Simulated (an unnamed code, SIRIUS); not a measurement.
**Fitting the PBEsol energy curve of YSb**

It takes space group Fm-3m (No. 225, cubic). The conventional cell has a = 6.190 Å, b = 6.190 Å, c = 6.190 Å, α = 90.00°, β = 90.00°, γ = 90.00°. Sb (site symmetry m-3m) has 6 Y at 3.10 Å as nearest neighbours. Y (site symmetry m-3m) is surrounded by 6 Sb at 3.10 Å.

The cell was scaled at fixed shape and fractions and run with the unnamed code, all-electron LAPW, scalar-relativistic; PBEsol, k mesh 8 × 8 × 8 on the cell of 2 atoms, fermi-dirac occupations of 0.05 eV, no spin polarisation, no spin-orbit coupling. Energies are those that the program minimises, any entropy of the smearing included. For a metal such a mesh isn't converged to the digits shown.

```tsv
V (Å³/atom)	energy over the lowest row (meV/atom)
27.8683	4.14
28.4612	0.00
29.0541	?
29.6471	6.77
30.2400	16.71
30.8330	30.47
31.4259	47.63
```

Fit the third-order Birch-Murnaghan form, give V0, B0 and B′, and predict the energy left open.

With y = (V0/V)^(2/3), E = E0 + (9 V0 B0/16) [(y - 1)³ B′ + (y - 1)² (6 - 4y)]. Least squares through the rows shown give V0 = 28.6303 Å³/atom, E0 = -0.21 meV, B0 = 65.71 GPa (1 eV/Å³ = 160.218 GPa) and B′ = 4.04, with a largest miss of 0.01 meV. At V = 29.0541 the form with these constants gives 1.05 meV; the run gave 1.05 meV an atom. Other set-ups at this level, from all their volumes (Å³/atom, GPa): SIRIUS, all-electron FP-LAPW, apw+lo standard: V0 28.617, B0 66.65. Measured volume: 29.26 Å³/atom (arxiv:1604.05912), so the fit lies -2.2 % from it. The runs are for a static lattice.

Wall time of the runs with 2 atoms in the input: PBEsol equation of state in the unnamed code, 62 s on one thread of Arm Neoverse V1. The hosts were shared, so the times are rough. The unnamed code was a development build.
